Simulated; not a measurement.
**La on a Ti site in TiO2**

Computed with a plane-wave PAW code (scalar-relativistic, PAW set soft_2): PBE, collinear spin where a state has unpaired electrons to hold, 420 eV cutoff, k-mesh 2×2×2 shifted by half a step.

The relaxed host crystal (Kohn–Sham gap 2.12 eV over the whole zone):

```
CELL_PARAMETERS angstrom
-1.89960 1.89960 4.84887
1.89960 -1.89960 4.84887
1.89960 1.89960 -4.84887
ATOMIC_POSITIONS crystal
Ti 0.00000 0.00000 0.00000
Ti 0.75000 0.25000 0.50000
O 0.95648 0.45648 0.50000
O 0.20648 0.20648 0.00000
O 0.54352 0.04352 0.50000
O 0.79352 0.79352 0.00000
```

Supercell of 30 atoms, rows of the matrix [[-1,0,-2],[0,-2,-1],[-1,1,1]] times the cell vectors; La on a Ti site at (0.000, 0.000, 0.000) in fractions of the cell above. Atoms are relaxed at the host's cell; charged cells sit in a uniform background.

The defect was relaxed in the charges 0, -1. Distances from the La atom (Å), by shell of the perfect crystal:

| shell | perfect crystal | state A | state B |
| --- | --- | --- | --- |
| 6 O | 1.96 (1.95 to 2.00) | 2.27 (2.23 to 2.37) | 2.26 (2.21 to 2.36) |

| state | moment of the cell (μB) | moment on La (μB) | 4f electrons on La | gap of the cell on the mesh (eV) | carriers |
| --- | --- | --- | --- | --- | --- |
| A | 1.00 | 0.01 | 0.4 | 0.00 | in a band of the host or near its edge |
| B | 0.00 | 0.00 | – | 2.41 | none in the bands |

On this mesh the host's own supercell has a gap of 2.32 eV.

Q: Which state has which charge?

A: A has charge 0; B has charge -1.

At charge 0 a carrier lies in a band of the host or at its edge (levels aligned by the semicore states), so it isn't shown to be bound to the defect (semilocal functionals spread carriers too far and can miss a bound one), and no level is taken from that state.

No formation energy is given, since the neutral cell holds a carrier in a band.

Caveats: semilocal functionals make gaps too small, which shifts levels too; small supercell, so energies and levels can be off by tenths of an eV; the atoms kept the symmetry of the start, so a distorted state could lie lower.

Lanthanum acts here as a trivalent ion on a tetravalent site, one electron short of what the oxygen lattice needs. In charge -1 that electron is supplied: the moment vanishes and the cell keeps an open gap of 2.41 eV, with no La-derived level inside it. In the neutral cell the missing electron is a hole in the valence band, which is mainly O 2p. La carries only 0.01 of the 1.00 μB, so the hole isn't a change of La's oxidation state. The 0.4 4f electrons probably reflect oxygen orbital tails and slight covalent mixing rather than an occupied 4f shell.

The main structural effect is size: La³⁺ is much larger than Ti⁴⁺ and pushes the oxygen shell from 1.96 Å to about 2.26 Å. That is still short for La–O bonds, which suggests that the surrounding lattice keeps the ion compressed. The shell hardly differs between the two charges, as expected if the hole is spread out. Compensation by oxygen vacancies, common for trivalent cations in this oxide, remains untested.

Timing: 6 of the runs behind this needed 2.9 s to 1.9 min of wall time each (median 20 s), on 8 threads of Arm Neoverse V2. Among them: PBE single point (30 atoms), 2.9 s; PBE cell relaxation (6 atoms), 11 s; PBE phonon run, 48 s; PBE relaxation (2 runs, 30 atoms), 29 s to 1.9 min each. Launch command: `dft run input.yaml --threads 8 --pin off --max-ram 16384MiB --backend cpu --events-out ev --progress --plain --runs-dir out`. This isn't a like-for-like benchmark. The machines were shared, and the program was a development build.
